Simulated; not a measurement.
## TiAu (Pmma): the held moment from field and pressure

The source of the geometry is a structure from the Materials Project; atoms and cell stay fixed.

Settings: PBE, 6×10×6 k mesh, Fermi–Dirac smearing of 0.03 eV. PAW means the program on its default frozen-core files. Site moments are integrated in spheres about the atoms.

The input and its command:

```yaml
crystal:
  lattice:
    - [4.61507137, 0.0, 0.0]
    - [0.0, 2.9551944, 0.0]
    - [0.0, 0.0, 4.947513]
  atoms:
    - { symbol: Ti, position: [0.25, 0.0, 0.82019051], spin: 1.0 }
    - { symbol: Ti, position: [0.75, 0.0, 0.17980949], spin: 1.0 }
    - { symbol: Au, position: [0.25, 0.5, 0.32411048] }
    - { symbol: Au, position: [0.75, 0.5, 0.67588952] }
magnetization:
  spin_polarized: true
kpoints:
  mp_grid: { grid: [6, 10, 6] }
scf:
  occupations: { method: fermi_dirac, width: 0.03 }
  lower_state_search: "off"
hamiltonian:
  xc: pbe
  pseudopotentials: { kind: paw }
output:
  forces: true
  stress: true
  eigenvalues: true
  populations: true
  dos: { projected: true, de: 0.1, e_range: [-8, 5] }
  write_density: true
  write_potential: true
  elf: true
  volumetric_format: npy
```

Command: `dft run input.yaml --threads 2 --pin off --max-ram 6144MiB --backend cpu --events-out ev --progress --plain --runs-dir out`

The free run ends with 1.81 μB per cell. Further runs hold the cell's moment M by two Fermi levels; B is half their difference over μB, positive where the field raises M. Some of them:

| M (μB/cell) | B (T) | ΔF over the free run (meV/cell) | pressure (GPa) |
| --- | --- | --- | --- |
| 0.45 | -1120 | 71.5 | 0.8 |
| 2.17 | 1118 | 12.4 | 2.2 |
| 2.44 | 1867 | 35.5 | 2.6 |

**Question.** Another run of the series gave B (T) = -711, ΔF over the free run (meV/cell) = 5.9, pressure (GPa) = 1.6. Which moment was held?
A. 1.54
B. 1.99
C. 1.27
D. 0.91

**Answer.** A. M (μB/cell) = 1.54.

**Question.** Another run of the series gave B (T) = -1351, ΔF over the free run (meV/cell) = 22.8, pressure (GPa) = 1.3. Which moment was held?
A. 0.91
B. 1.27
C. 1.99
D. 1.54

**Answer.** B. M (μB/cell) = 1.27.

The whole series:

```tsv
M (μB/cell)	B (T)	ΔF over the free run (meV/cell)	pressure (GPa)
0.45	-1120	71.5	0.8
0.91	-938	48.2	0.9
1.27	-1351	22.8	1.3
1.54	-711	5.9	1.6
1.99	622	3.3	2.0
2.17	1118	12.4	2.2
2.44	1867	35.5	2.6
```

The runs typed with the search for lower states off end where their start leads. Spin–orbit coupling is left out although heavy atoms are present. These are results for the start and cell typed. The real compound can order otherwise, in a larger cell, or not at all, since semilocal functionals without spin fluctuations often overstate magnetism; near a collapse of the moment, mesh and smearing move it by tens of per cent.

Run times: 8 timed runs behind this (inputs of 4 atoms) needed 18 to 29 s of wall time each (median 20 s), on 2 threads of Arm Neoverse V1. The hosts were shared with other jobs. The program was a development build.
